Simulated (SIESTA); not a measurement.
CdO (Monteponite) in SIESTA: the effect of strain zz

Crystal: CdO (Monteponite).

```
Cd O
1.0
     0.00000    2.34950    2.25552
     2.34950    0.00000    2.25552
     2.34950    2.34950    0.00000
Cd O
1 1
Direct
  0.00000 0.00000 0.00000
  0.50000 0.50000 0.50000
```

The cell isn't the ideal one: cell strained along z.

Alike in all runs:

- Program: SIESTA 5.4.2
- Task: single point
- Functional: PBE
- Potentials or basis: PseudoDojo 0.4 standard (PBE files)
- Basis: DZP (energy shift 0.003 Ry; two zetas on semicore shells)
- Grid cutoff: 800 Ry
- Energy shift: 0.003 Ry
- k mesh: 10 × 10 × 10
- Occupations: fermi-dirac, width 0.05 eV
- Spin: no spin polarisation

Problem. One run gave: pressure 10.6 GPa. Which strain zz did it use?
A. 0.04
B. -0.04
C. -0.01
D. 0
E. -0.02

Solution. E.

```csv
strain zz,pressure (GPa)
-0.04,14.7
-0.02,10.6
-0.01,8.6
0,6.9
0.01,5.3
0.02,4.0
0.04,1.3
```

Caveats: the basis of atomic orbitals isn't converged, which shifts pressures, moduli and gaps.

Run times: 7 timed runs behind this (PBE single point; inputs of 2 atoms) took 28 to 33 s of wall time each (median 31 s), on one thread of Arm Neoverse V1. Launch command of the longest: `siesta CdO.fdf > CdO.out 2>&1`. The hosts were shared, so the times are rough.
